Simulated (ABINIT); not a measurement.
Crystal: Li2S.

```
S Li
1.0
     0.00000    2.84450    2.84450
     2.84450    0.00000    2.84450
     2.84450    2.84450    0.00000
S Li
1 2
Direct
  0.00000 0.00000 0.00000
  0.75000 0.75000 0.75000
  0.25000 0.25000 0.25000
```

Program: ABINIT 10.8.3 (patched build). Alike in all runs: potentials or basis JTH PAW PBE v2.0; no spin polarisation; cell as given; smearing fermi-dirac 0.05 eV.

Q: Order these runs on this cell by their band gap on the k mesh, lowest first.
A. level r2SCAN; k mesh 6 × 6 × 6; cutoff (eV) 653; fine-grid cutoff 1251.72 eV; mesh quality not flagged
B. level PBE; k mesh 3 × 3 × 3; cutoff (eV) 544; fine-grid cutoff 1088.46 eV; mesh quality coarse
C. level PBEsol; k mesh 5 × 5 × 5; cutoff (eV) 544; fine-grid cutoff 1088.46 eV; mesh quality not flagged
D. level PBEsol; k mesh 8 × 8 × 8; cutoff (eV) 544; fine-grid cutoff 1088.46 eV; mesh quality not flagged
E. level r2SCAN; k mesh 3 × 3 × 3; cutoff (eV) 653; fine-grid cutoff 1251.72 eV; mesh quality coarse

A: D (3.21 eV), C (3.50 eV), A (3.88 eV), B (4.11 eV), E (4.65 eV).

Caveats: some runs use coarse meshes; an odd mesh through Γ misses points on the zone boundary, where band edges often lie (some runs).

Not every run made on this cell is shown here.

Wall times with 3 atoms in the input: PBE single point, 5.1 s; PBEsol single point, 7.7 s; r2SCAN single point (2 runs), 22 to 34 s each; PBEsol band structure, 52 s. They ran on one thread of various Arm Neoverse and Intel Xeon processors. Launch command: `abinit run.abi > log 2>&1`. This isn't a like-for-like benchmark. The hosts were shared, so the times are rough.
